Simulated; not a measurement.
The system is Ti2Ag.

```
CELL_PARAMETERS angstrom
-1.47266 1.47266 5.91196
1.47266 -1.47266 5.91196
1.47266 1.47266 -5.91196
ATOMIC_POSITIONS crystal
Ag 0.00000 0.00000 0.00000
Ti 0.67151 0.67151 0.00000
Ti 0.32849 0.32849 0.00000
```

The cell comes from a database or a generator and needn't be the stable form of this composition.

```yaml
Program: an electronic-structure code
Task: relaxation of cell and atoms
Functional: LDA
Potentials_or_basis: built-in PAW
Cutoff: "420 eV (not typed: the program's choice for these potentials)"
k_mesh: 13 × 13 × 13
Occupations: fermi-dirac, width 0.05 eV
Spin: no spin polarisation
```

At the start: volume 17.10 Å³/atom.

How do energy, volume and symmetry change on relaxing?

It ends after 6 steps and the volume is 16.00 Å³/atom (-6.4 %); space group I4/mmm (No. 139, to 0.05 Å).

Step by step:
| step | energy change (eV) | largest force (eV/Å) | volume (Å³) |
| --- | --- | --- | --- |
| 1 | 0.0000 | 0.0350 | 51.29 |
| 2 | -0.0822 | 0.0057 | 48.44 |
| 3 | -0.0844 | 0.0140 | 47.98 |
| 4 | -0.0854 | 0.0076 | 47.96 |
| 5 | -0.0854 | 0.0002 | 48.01 |
| 6 | -0.0850 | 0.0001 | 48.01 |

Final structure:
```yaml
crystal:
  lattice:
    - [-1.42308, 1.42308, 5.92719]
    - [1.42308, -1.42308, 5.92719]
    - [1.42308, 1.42308, -5.92719]
  atoms:
    - { symbol: Ag, position: [0.00000, 0.00000, 0.00000] }
    - { symbol: Ti, position: [0.67147, 0.67147, 0.00000] }
    - { symbol: Ti, position: [0.32853, 0.32853, 0.00000] }
```

Caveat: the plane-wave basis is chosen anew once the cell has moved, so the energies of steps on either side of that aren't comparable; the PAW data sets come from PBE, with cores solved anew for the run's functional, which leaves a small shift of forces and pressure.

Time and hardware: the LDA cell relaxation behind this (3 atoms in its input) took 2 min (wall time) on 2 threads of Intel Xeon at 2.5 GHz (Skylake/Cascade Lake), with a peak memory of 0.53 GiB. Launch command: `dft run input.yaml --threads 2 --pin off --max-ram 5632MiB --backend cpu --events-out ev --progress --plain --runs-dir out`. The host was shared with other jobs. The program was a development build.
